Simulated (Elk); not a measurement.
# CeAg: computed DOS

```cif
data_structure
_symmetry_space_group_name_H-M 'P4/mmm'
_symmetry_Int_Tables_number 123
_cell_length_a 3.2030
_cell_length_b 3.2030
_cell_length_c 4.6388
_cell_angle_alpha 90.000
_cell_angle_beta 90.000
_cell_angle_gamma 90.000
_cell_volume 47.59
loop_
_atom_site_label
_atom_site_type_symbol
_atom_site_symmetry_multiplicity
_atom_site_Wyckoff_symbol
_atom_site_fract_x
_atom_site_fract_y
_atom_site_fract_z
_atom_site_occupancy
Ce1 Ce 1 d 0.50000 0.50000 0.50000 1
Ag1 Ag 1 a 0.00000 0.00000 0.00000 1
```

The runs use the primitive cell with vectors (3.203, 0.000, 0.000), (0.000, 3.203, 0.000), (0.000, 0.000, 4.639) Å, to which the k mesh refers.

Structure from Materials Project entry mp-11841 (possibly hypothetical), not relaxed further.

Where the f shell is localised, expect the real compound to differ from this run without U.

Runs of this kind can end on a higher state of the open shell or of the magnetic order, so this needn't be the ground state of the method.

Spin–orbit coupling is left out, though it moves levels of the heavy atoms by tenths of an eV or more.

Method: Elk 11.2.3 with local patches, DFT, PBE, all-electron APW+lo, Dirac cores, scalar-relativistic bands.

Numerical set-up: a Γ-centred 9×9×6 k mesh, Fermi–Dirac smearing of 0.0272 eV, R·Kmax = 8 on the mean sphere radius, lmax = 10, spin-polarised from start moments Ce1 up, ending with a cell moment of 0.31 μB; no run of a second program bears this one out, and levels, gaps and moments can depend on Elk's basis and start.

States per eV and cell, averaged over 0.4 eV, from -5.9 to 6.6 eV, with energies (bin centres) from the Fermi level; empty bins are left out. The partial columns, the largest 4 alone, are parts inside the muffin-tin spheres by angular momentum, or the part between the spheres (interstitial), summed over atoms of an element and both spins.

```csv
E (eV),spin-up,spin-down,Ce f,Ag d,interstitial,Ce d
-5.8,0.01,0.00,0.00,0.01,0.00,0.00
-5.4,0.63,0.59,0.00,0.95,0.19,0.02
-5.0,3.49,3.43,0.02,5.74,0.85,0.13
-4.7,5.05,5.08,0.04,8.71,1.00,0.15
-4.3,3.27,3.31,0.03,5.83,0.51,0.06
-3.9,0.72,0.72,0.00,1.16,0.16,0.01
-3.5,0.35,0.34,0.00,0.30,0.20,0.01
-3.1,0.35,0.34,0.01,0.08,0.29,0.04
-2.7,0.36,0.36,0.01,0.08,0.30,0.06
-2.3,0.43,0.41,0.02,0.13,0.33,0.11
-2.0,0.60,0.59,0.04,0.21,0.45,0.21
-1.6,0.41,0.43,0.04,0.13,0.33,0.17
-1.2,0.32,0.28,0.06,0.04,0.25,0.14
-0.8,0.92,0.72,0.32,0.05,0.62,0.42
-0.4,1.81,1.50,1.12,0.10,1.01,0.73
0.0,4.70,2.73,5.29,0.15,1.00,0.70
0.4,8.22,7.33,13.64,0.16,0.94,0.61
0.7,4.47,6.72,9.92,0.09,0.60,0.39
1.1,1.84,2.58,2.87,0.09,0.63,0.57
1.5,1.05,1.27,0.87,0.09,0.56,0.56
1.9,0.78,0.85,0.33,0.07,0.50,0.51
2.3,0.70,0.72,0.19,0.05,0.47,0.51
2.7,0.47,0.51,0.12,0.05,0.30,0.41
3.1,0.43,0.42,0.08,0.05,0.25,0.40
3.4,0.66,0.62,0.09,0.07,0.39,0.62
3.8,0.88,0.84,0.09,0.09,0.52,0.86
4.2,1.04,1.01,0.09,0.10,0.61,1.05
4.6,1.11,1.12,0.09,0.10,0.64,1.17
5.0,0.93,0.99,0.07,0.08,0.53,1.03
5.4,0.66,0.71,0.04,0.06,0.37,0.75
5.8,0.41,0.44,0.02,0.04,0.24,0.44
6.1,0.34,0.34,0.02,0.03,0.21,0.31
6.5,0.52,0.48,0.04,0.04,0.32,0.40
```

Task: Which of the resolved shells contributes most within 0.3 eV of the Fermi level?

Result: Ce f, with 78 % of all states there; Ce d follows with 7 %.

Task: Where is the centre of the filled Ce f states between -15 eV and the top of the filled states?

Result: -0.50 eV from the Fermi level.

Cost: the Elk run behind this (2 atoms in its input) took 8.3 min on one thread (processor not recorded).
